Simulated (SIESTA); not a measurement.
Runs of SIESTA 5.4.2 on GeSe. Symmetry: Pnma, No. 62, orthorhombic system. Conventional cell: a = 10.790 Å, b = 3.820 Å, c = 4.380 Å, α = 90.00°, β = 90.00°, γ = 90.00°. Around Se (site symmetry m) lie 3 Ge at 2.54 to 2.58 Å. Around Ge (site symmetry m) lie 3 Se at 2.54 to 2.58 Å. 

| level | potentials or basis | gap on the mesh (eV) | pressure (GPa) | largest force (eV/Å) |
| --- | --- | --- | --- | --- |
| PBEsol | PseudoDojo 0.4 standard (PBEsol files), DZP (energy shift 0.003 Ry; two zetas on semicore shells) | 0.64 | 2.1 | 0.64 |
| vdW-DF-cx | PseudoDojo 0.4 standard (PBE files), DZP (energy shift 0.003 Ry; two zetas on semicore shells) | 0.70 | 3.4 | (b) |
| LDA | PseudoDojo 0.4 standard (LDA files), DZP (energy shift 0.003 Ry; two zetas on semicore shells) | 0.64 | 0.6 | (a) |
| AM05 | PseudoDojo 0.4 standard (PBEsol files), DZP (energy shift 0.003 Ry; two zetas on semicore shells) | (c) | 2.3 | 0.58 |

Alike in all rows: task band structure; no spin polarisation; cell as given; k mesh 3 × 7 × 6; smearing fermi-dirac 0.05 eV; grid cutoff 800 Ry; energy shift 0.003 Ry.

Task: Fill in the values left out.

Result: (a) 0.53; (b) 0.69; (c) 0.66.

Caveats: the basis of atomic orbitals isn't converged, which shifts pressures, moduli and gaps; the potentials were made for another functional, which shifts forces and pressure (some runs).

A k mesh can miss the band edges, and the runs leave out spin-orbit coupling on Ge, Se.

Runs at the PBE level aren't shown here.

Wall times with 8 atoms in the input: LDA band structure, 2.4 min; AM05 band structure, 2.8 min; PBEsol band structure, 3.8 min; vdW-DF-cx band structure, 4.5 min. They ran on one thread of Arm Neoverse V1 or Intel Xeon 6975P-C (Granite Rapids). Launch command of the longest: `siesta < GeSe.fdf > GeSe.out 2>&1`. This isn't a like-for-like benchmark. The hosts were shared with other jobs.
